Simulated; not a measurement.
CaF2:

```xyz
3
Lattice="3.7496 0.0000 0.0000 0.0000 3.7496 0.0000 0.0000 0.0000 3.0229" Properties=species:S:1:pos:R:3 pbc="T T T"
Ca    0.0000    0.0000    1.5114
F     1.8748    0.0000    0.0000
F     0.0000    1.8748    0.0000
```

The cell comes from a database or a generator and needn't be the stable form of this composition.

```yaml
Program: an electronic-structure code
Task: single point
Functional: PBE
Potentials_or_basis: all-electron LAPW, scalar-relativistic
Cutoff: 251 eV (chosen from the basis error)
Basis_error_allowed: 0.001 eV/atom
k_mesh: 7 × 7 × 9
Occupations: fermi-dirac, width 0.05 eV
Spin: no spin polarisation
```

On this cell: pressure -0.2 GPa; largest force under 0.003 eV/Å; band gap on the k mesh 5.21 eV, indirect (least direct gap 5.75 eV).

The same run follows on a disturbed copy (atoms moved at random, drawn with an rms of 0.05 Å):

```xyz
3
Lattice="3.7496 0.0000 0.0000 0.0000 3.7496 0.0000 0.0000 0.0000 3.0229" Properties=species:S:1:pos:R:3 pbc="T T T"
Ca   -0.0087    0.0254    1.5483
F     1.8654   -0.0399    0.0300
F     0.0448    1.8963    0.0009
```

What changes?

The energy moves by +4.6 meV/atom; pressure -0.2 GPa; largest force 0.297 eV/Å; band gap on the k mesh 5.21 eV, indirect (least direct gap 5.74 eV).

Forces on the atoms (eV/Å):
```
Ca   0.038 -0.055 -0.059
F    0.171  0.241  0.034
F   -0.209 -0.186  0.024
```

Stress tensor (GPa, compression positive):
```
-0.14  0.12  0.03
 0.12 -0.10  0.03
 0.03  0.03 -0.28
```

Caveats: an odd mesh through Γ misses points on the zone boundary, where band edges often lie.

Cost: of two timed runs behind this (PBE single point; inputs of 3 atoms), the shorter needed 7.1 s of wall time and the longer 50 s, on 2 threads of Arm Neoverse V1. Launch command: `dft run input.yaml --threads 2 --pin off --max-ram 6144MiB --backend cpu --events-out ev --progress --plain --runs-dir out`. The hosts were shared with other jobs. The program was a development build.
